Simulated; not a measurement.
# AlP: bands on a fine mesh, and optics

What do the bands imply for light and for carriers? Levels are solved on a fine mesh after the ground state. Runs: unnamed-code LAPW in place of Elk (LAPW).

The COD entry's cell or inner coordinates are ideal or old and differ from later refinements, so a difference from it is no clean test against experiment.

Method: DFT LDA, all-electron LAPW, scalar-relativistic unless said, in the unnamed code.

**Measured values to compare with.**

From a printed reference work, data compilation, for a bulk crystal of AlP at 4.2 K: band gap 2.505 eV (indirect).

The runs below are set against these values where they give the same quantity.

## Step 1: The structure to begin with

The structure is cubic, space group F-43m (No. 216). Conventional cell: a = 5.451 Å, b = 5.451 Å, c = 5.451 Å, α = 90.00°, β = 90.00°, γ = 90.00°. Around Al (site symmetry -43m) lie 4 P at 2.36 Å. Around P (site symmetry -43m) lie 4 Al at 2.36 Å.

Structure file:

```
CELL_PARAMETERS angstrom
0.00000 2.72550 2.72550
2.72550 0.00000 2.72550
2.72550 2.72550 0.00000
ATOMIC_POSITIONS crystal
Al 0.00000 0.00000 0.00000
P 0.75000 0.75000 0.75000
```

Cartesian axes are those of the input's lattice vectors. The structure goes back to a database entry.

## Step 2: unnamed-code LAPW in place of Elk, fine mesh, LAPW

The input, input.yaml:

```yaml
crystal:
  lattice:
    - [0.0, 2.7255, 2.7255]
    - [2.7255, 0.0, 2.7255]
    - [2.7255, 2.7255, 0.0]
  atoms:
    - { symbol: Al, position: [0.0, 0.0, 0.0] }
    - { symbol: P, position: [0.75, 0.75, 0.75] }
kpoints:
  mp_grid: { grid: [8, 8, 8] }
scf:
  occupations: { method: fixed }
hamiltonian:
  xc: lda
  pseudopotentials: { kind: all_electron, lapw: { basis_error: 0.001 } }
output:
  forces: true
  stress: true
  eigenvalues: true
  eigenstates:
    nscf_kmesh: { grid: [16, 16, 16] }
    de_dk: true
    e_range: [-9, 11.43871]
  optics:
    e_range: [0, 25]
    de: 0.2
    sigma: 0.15
    bands: { spectra_wanted_up_to: 25 }
    nscf_kmesh: { grid: [16, 16, 16] }
checkpoint:
  write: ck
  write_wavefunctions: false
```

The run is started by

```sh
> dft run input.yaml --threads 1 --pin off --max-ram 3072MiB --backend cpu --events-out ev --progress --plain --runs-dir out
```

Standard output:

```text
LAPW: plane waves up to 7.581 Å⁻¹, error target 1.0e-3 eV per atom; small_component_spin mean_spin; Al in spheres of 1.211 Å, 11 of its electrons in bands, Dirac shells []; P in spheres of 1.150 Å, 13 of its electrons in bands, Dirac shells [] (how accurate: hamiltonian.pseudopotentials.lapw.basis_error, Limitations)
Engine: dft
Pseudopotentials: kind: all_electron
Pseudopotential: Al, LAPW, valence charge 11, lapw/all_electron/scalar/gaussian/Al, Koelling and Harmon's equation, gaussian nucleus
Pseudopotential: P, LAPW, valence charge 13, lapw/all_electron/scalar/gaussian/P, Koelling and Harmon's equation, gaussian nucleus
Functional definition: SPW92
  exchange = slater_x
  correlation = pw_c
davidson cushion auto → on  (no smearing: the cushion is to keep the highest requested band from converging to the state above it; pin scf.eigensolver.cushion to override)
Crystal: 2 atoms, lattice volume = 40.492 Å³
Basis set: ecut = 218.97268971308455 eV, 307 PW (Γ), exchange–correlation at level 2
Bands: 16, of which v1, the nominal top of the filled ones, is band 12 counted from 1 (11 counted from 0)
Symmetry: 24 space group operations
Space group: F-43m (ITA 216), of the structure as read, at distance tolerance 3.4e-5 Å
k-points: 29 of 512 (time reversal used)
Non-local potential: Al, projectors of the file, none
Non-local potential: P, projectors of the file, none
Initial density: superposition of atomic densities (chi_scale 0.1, normalization cell, long waves kept (reshape's long-wave potential 0.00 eV rms))
Initial wavefunctions: plane waves of lowest kinetic energy (no species holds an atomic orbital)
Functional: x = slater, c = lda
iter 1 solved again at ethr=5.17e-3 eV; its pass at ethr=1.00e-1 eV (dr2=1.24e0 eV) is discarded
SCF iter   1: F=—  HF=-15863.918684 eV  |F-HF|=—  |Δ(HF+E_count)|=         —  Δρ=4.55e-2  dr2=1.24e0  ethr=5.17e-3  ⟨swp⟩=2.0  Hψ=3375  notcnv=0
preconditioner: auto → none  [insulator: Δε(μ)=2.218 eV  Ē_g=10.241 eV  n_scr=14 (ndim 8)  ℏωp=16.5 eV  f_vac=0.000  ε∞_Penn≈3.6]
iter 2 solved again at ethr=2.91e-4 eV; its pass at ethr=5.17e-3 eV (dr2=6.98e-2 eV) is discarded
SCF iter   2: F=—  HF=-15863.531155 eV  |F-HF|=—  |Δ(HF+E_count)|=   3.88e-1  Δρ=1.51e-2  dr2=6.96e-2  ethr=2.91e-4  ⟨swp⟩=2.0  Hψ=2433  notcnv=0
SCF iter   3: F=—  HF=-15863.508903 eV  |F-HF|=—  |Δ(HF+E_count)|=         —  Δρ=6.22e-3  dr2=1.28e-2  ethr=2.90e-4  ⟨swp⟩=2.0  Hψ=1305  notcnv=0
the basis was enlarged: its passes take 55.2 KiB over the memory plan, 1 of 1 planned eigensolver slots
SCF iter   4: F=—  HF=-15863.505854 eV  |F-HF|=—  |Δ(HF+E_count)|=   3.05e-3  Δρ=4.13e-4  dr2=3.68e-5  ethr=5.33e-5  ⟨swp⟩=2.1  Hψ=1308  notcnv=0
SCF iter   5: F=—  HF=-15863.505849 eV  |F-HF|=—  |Δ(HF+E_count)|=   4.92e-6  Δρ=5.22e-5  dr2=7.32e-7  ethr=1.53e-7  ⟨swp⟩=3.4  Hψ=1508  notcnv=0
SCF iter   6: F=—  HF=-15863.505849 eV  |F-HF|=—  |Δ(HF+E_count)|=   2.86e-7  Δρ=1.03e-5  dr2=2.38e-8  ethr=3.05e-9  ⟨swp⟩=3.0  Hψ=1418  notcnv=0
SCF iter   7: F=—  HF=-15863.505849 eV  |F-HF|=—  |Δ(HF+E_count)|=   1.27e-8  Δρ=9.56e-7  dr2=2.15e-10  ethr=9.93e-11  ⟨swp⟩=3.0  Hψ=1412  notcnv=0
SCF iter   8: F=-15863.505849 eV  HF=-15863.505849 eV  |F-HF|=3.64e-12  |Δ(HF+E_count)|=  1.86e-10  Δρ=4.22e-8  dr2=5.41e-13  ethr=1.81e-12 (applied; sched 1.00e-12)  ⟨swp⟩=2.9  Hψ=1373  notcnv=0
SCF 1 converged in 8 iterations: F = -15863.505849 eV  dr2 = 5.41e-13
NSCF: frozen V_eff on 145 k-points
NSCF: frozen V_eff on 145 k-points
SCF converged after 8 iterations
Free energy (F): -15863.505849 eV
Harris-Foulkes:  -15863.505849 eV  (|F-HF|=3.64e-12)
Internal energy: -15863.505849 eV  (E = F + TS)
E sigma→0 (E₀):  -15863.505849 eV
Fermi energy:    6.168387 eV
--- Per-component energies (eV) ---
  E_band       = -1508.863782
  E_kinetic    = 15894.395393
  E_xc         = -1082.873446
  E_electrostatic = -30675.027795  (all electrons and nuclei)
  E_smearing   = -0.000000  (= −TS)
  E_closure    = 0.000000  (closes the sum)
  E_atoms      = -15852.106493  (free atoms, spherical and without spin; not in F)
  Σ components = -15863.505849   (vs F -15863.505849, Δ=0.00e0)
  Basis errors (estimates in eV, not in F): energy 4.6e-4 per atom: plane waves 4.3e-4 (2.6e-4 summed), levels above the bands 0.0e0, relativity 2.1e-9, radial functions 3.9e-5, core shells 1.1e-13; eigenvalues (radial functions only) 1.3e-6; not estimated: angular momenta, meshes, grids; target (lapw.basis_error) 1.0e-3; muffin-tin radii Al 1.211 Å, P 1.150 Å
--- Forces (eV/Å), atoms counted from 1 ---
  atom   1  Al    -0.00000000     0.00000000     0.00000000
  atom   2  P      0.00000000    -0.00000000    -0.00000000
  max |Σ_I F_I| component: 1.85e-17 eV/Å
--- Stress (GPa, compression-positive) ---
       -0.857854      -0.000000      -0.000000
       -0.000000      -0.857854       0.000000
       -0.000000       0.000000      -0.857854
  P = ⅓ Tr σ = -0.8579 GPa (-8.579 kbar)
--- Band table (eV; the first three rows and the last of 29) ---
  k-point 0: bands = ["-159.6898", "-111.0235", "-111.0235", "-111.0235", "-95.4610", "-57.6606", "-57.6606", "-57.6606", "-5.3735", "6.1684", "6.1684", "6.1684", "9.3099", "10.6458", "10.6458", "10.6458"]
  k-point 1: bands = ["-159.6898", "-111.0235", "-111.0234", "-111.0234", "-95.4610", "-57.6606", "-57.6606", "-57.6606", "-5.1993", "4.9177", "6.0178", "6.0178", "9.7467", "10.9308", "10.9308", "11.1540"]
  k-point 2: bands = ["-159.6898", "-111.0235", "-111.0235", "-111.0235", "-95.4610", "-57.6608", "-57.6606", "-57.6606", "-4.7081", "2.9474", "5.7201", "5.7201", "9.3635", "11.2364", "11.2364", "12.9723"]
  k-point 28: bands = ["-159.6898", "-111.0235", "-111.0235", "-111.0235", "-95.4610", "-57.6609", "-57.6608", "-57.6607", "-2.9404", "1.1945", "2.9382", "3.2998", "10.3922", "12.0293", "12.1850", "12.4372"]
--- Fermi surface from the table of eigenstates not read: on its mesh, or on one of the eight of every second point, the electrons fill whole bands (an insulator's do; a metal wants a denser output.eigenstates.nscf_kmesh) ---
```

Run time: 50 s. Hardware: 1 thread of Arm Neoverse V2, shared host; peak memory 0.32 GiB.

Dielectric function (mesh 16×16×16, lines of 0.15 eV; smoothed further over energy, so single values depart from the program's file; independent particles, no excitons); n, R and the loss function are for light polarised along x:

```csv
E (eV),Re εxx,Im εxx,n,R,loss
1.0,9.56,0.00,3.09,0.261,0.000
2.0,11.11,0.00,3.33,0.290,0.000
3.0,16.79,0.77,4.10,0.370,0.003
4.0,21.15,21.69,5.07,0.510,0.024
5.0,-5.08,17.77,2.59,0.580,0.052
6.0,-6.98,10.33,1.66,0.605,0.066
7.0,-5.26,4.93,0.99,0.612,0.095
8.0,-3.92,3.07,0.73,0.608,0.124
9.0,-2.88,1.90,0.54,0.612,0.160
10.0,-2.24,1.18,0.38,0.644,0.185
11.0,-1.61,0.73,0.28,0.663,0.233
12.0,-1.05,0.47,0.22,0.656,0.356
13.0,-0.77,0.35,0.20,0.651,0.490
14.0,-0.41,0.27,0.21,0.568,1.142
15.0,-0.23,0.24,0.22,0.499,2.149
16.0,-0.09,0.19,0.24,0.426,4.259
17.0,0.03,0.13,0.28,0.335,7.331
18.0,0.15,0.11,0.41,0.186,3.299
19.0,0.25,0.07,0.51,0.110,0.995
20.0,0.33,0.06,0.58,0.071,0.504
21.0,0.41,0.05,0.64,0.050,0.322
22.0,0.46,0.05,0.68,0.037,0.223
23.0,0.51,0.03,0.71,0.028,0.131
24.0,0.56,0.03,0.75,0.021,0.095
25.0,0.58,0.03,0.76,0.018,0.092
```

On the fine mesh the gap is 1.437 eV and the least direct gap 3.141 eV.

## Step 3: unnamed-code LAPW in place of Elk, band extrema, LAPW

The input, input.yaml:

```yaml
crystal:
  lattice:
    - [0.0, 2.7255, 2.7255]
    - [2.7255, 0.0, 2.7255]
    - [2.7255, 2.7255, 0.0]
  atoms:
    - { symbol: Al, position: [0.0, 0.0, 0.0] }
    - { symbol: P, position: [0.75, 0.75, 0.75] }
kpoints:
  mp_grid: { grid: [8, 8, 8] }
scf:
  occupations: { method: fixed }
hamiltonian:
  xc: lda
  pseudopotentials: { kind: all_electron, lapw: { basis_error: 0.001 } }
output:
  eigenstates:
    kpoints:
      - [0.0, -0.5, -0.5]
      - [0.0, -0.497831116, -0.497831116]
      - [0.0, -0.495662232, -0.495662232]
      - [0.0, -0.491324464, -0.491324464]
      - [0.002168884, -0.5, -0.497831116]
      - [0.004337768, -0.5, -0.495662232]
      - [0.008675536, -0.5, -0.491324464]
      - [0.002168884, -0.497831116, -0.5]
      - [0.004337768, -0.495662232, -0.5]
      - [0.008675536, -0.491324464, -0.5]
      - [0.001533633, -0.498466367, -0.496932735]
      - [0.003067265, -0.496932735, -0.49386547]
      - [0.00613453, -0.49386547, -0.487730939]
      - [0.003067265, -0.498466367, -0.498466367]
      - [0.00613453, -0.496932735, -0.496932735]
      - [0.012269061, -0.49386547, -0.49386547]
      - [0.002504412, -0.497495588, -0.497495588]
      - [0.005008823, -0.494991177, -0.494991177]
      - [0.010017646, -0.489982354, -0.489982354]
      - [-0.000885443, -0.500885443, -0.498229114]
      - [-0.001770886, -0.501770886, -0.496458227]
      - [-0.003541773, -0.503541773, -0.492916455]
      - [0.0, 0.0, 0.0]
      - [0.0, 0.002168884, 0.002168884]
      - [0.0, 0.004337768, 0.004337768]
      - [0.0, 0.008675536, 0.008675536]
      - [0.002168884, 0.0, 0.002168884]
      - [0.004337768, 0.0, 0.004337768]
      - [0.008675536, 0.0, 0.008675536]
      - [0.002168884, 0.002168884, 0.0]
      - [0.004337768, 0.004337768, 0.0]
      - [0.008675536, 0.008675536, 0.0]
      - [0.001533633, 0.001533633, 0.003067265]
      - [0.003067265, 0.003067265, 0.00613453]
      - [0.00613453, 0.00613453, 0.012269061]
      - [0.002504412, 0.002504412, 0.002504412]
      - [0.005008823, 0.005008823, 0.005008823]
      - [0.010017646, 0.010017646, 0.010017646]
      - [-0.000885443, -0.000885443, 0.001770886]
      - [-0.001770886, -0.001770886, 0.003541773]
      - [-0.003541773, -0.003541773, 0.007083545]
    de_dk: true
    e_range: [-3, 4.437097182332]
checkpoint:
  read: ck
  post_process_only: true
```

The run is started by

```sh
> dft run input.yaml --threads 1 --pin off --max-ram 3072MiB --backend cpu --events-out ev --progress --plain --runs-dir out
```

Standard output, shortened:

```text
LAPW: plane waves up to 7.581 Å⁻¹, error target 1.0e-3 eV per atom; small_component_spin mean_spin; Al in spheres of 1.211 Å, 11 of its electrons in bands, Dirac shells []; P in spheres of 1.150 Å, 13 of its electrons in bands, Dirac shells [] (how accurate: [...]
[... 4 set-up lines as earlier in the session ...]
[...]
Crystal: 2 atoms, lattice volume = 40.492 Å³
Basis set: ecut = 218.97268971308455 eV, 307 PW (Γ), exchange–correlation at level 2
Bands: 16, of which v1, the nominal top of the filled ones, is band 12 counted from 1 (11 counted from 0)
[... 1 set-up line as earlier in the session ...]
[...]
NSCF: frozen V_eff on 29 k-points
the basis was enlarged: its passes take 55.2 KiB over the memory plan, 1 of 1 planned eigensolver slots
SCF 1: post-processed at a frozen density
NSCF: frozen V_eff on 41 k-points
post-processed at a frozen density (a non-self-consistent diagonalisation pass)
Frozen density: held to its close (this run's Kohn–Sham map moves it by 0.995 times the closing residual that it is held to, a close tighter than 2.5e-8 e/Å³ being held as that figure; up to 4 times is held)
Free energy (F): -15863.505849 eV
[...]
E sigma→0 (E₀):  -15863.505849 eV
Fermi energy:    6.168387 eV
[...]
--- Band table (eV; the first three rows and the last of 29) ---
  k-point 0: bands = ["-159.6898", "-111.0235", "-111.0235", "-111.0235", "-95.4610", "-57.6606", "-57.6606", "-57.6606", "-5.3735", "6.1684", "6.1684", "6.1684", "9.3099", "10.6458", "10.6458", "10.6458"]
[...]
```

It took 5.7 s on 1 thread of Arm Neoverse V2, shared host; peak memory 0.22 GiB.

Band extrema and masses (electron masses, negative for holes; branches count from the edge):

```csv
side,k,valleys,level (eV),direction,branch,mass
conduction,X,3,1.437,100,1,0.782
conduction,X,3,1.437,010,1,0.242
conduction,X,3,1.437,001,1,0.242
conduction,X,3,1.437,110,1,0.370
conduction,X,3,1.437,111,1,0.315
valence,Γ,1,0.000,100,1,-0.540
valence,Γ,1,0.000,100,2,-0.540
valence,Γ,1,0.000,100,3,-0.194
valence,Γ,1,0.000,010,1,-0.540
valence,Γ,1,0.000,010,2,-0.540
valence,Γ,1,0.000,010,3,-0.194
valence,Γ,1,0.000,001,1,-0.540
valence,Γ,1,0.000,001,2,-0.540
valence,Γ,1,0.000,001,3,-0.194
valence,Γ,1,0.000,110,1,-6.702
valence,Γ,1,0.000,110,2,-0.540
valence,Γ,1,0.000,110,3,-0.146
valence,Γ,1,0.000,111,1,-1.396
valence,Γ,1,0.000,111,2,-1.396
valence,Γ,1,0.000,111,3,-0.135
```

## Step 4: All runs together

| run | mesh | gap (eV) | direct gap (eV) | ε∞ (xx) |
| --- | --- | --- | --- | --- |
| unnamed-code LAPW in place of Elk, LAPW | 16×16×16 | 1.437 | 3.141 | 9.13 |

## Step 5: Results

```
                         quantity             value
                       gap (LAPW)           1.44 eV
                 least direct gap           3.14 eV
                  ε∞ (xx, yy, zz)  9.13, 9.13, 9.13
strongest local maximum of Im εxx            4.4 eV
peak of the loss function along x           17.0 eV
```

In words: The gap is 1.44 eV, indirect; absorption without phonons starts at 3.14 eV. It is a Kohn-Sham gap, and the spectra are not shifted. Against the measured gap of AlP, 2.505 eV (indirect; 4.2 K; a printed reference work, data compilation), the calculated 1.44 eV is off by -42.6 %. The calculation has no temperature and no spin-orbit coupling. The spectra hold no excitons and no local fields. Cautions: semilocal gaps are low, and what follows the gap (onsets, screening, light masses) shifts with it.
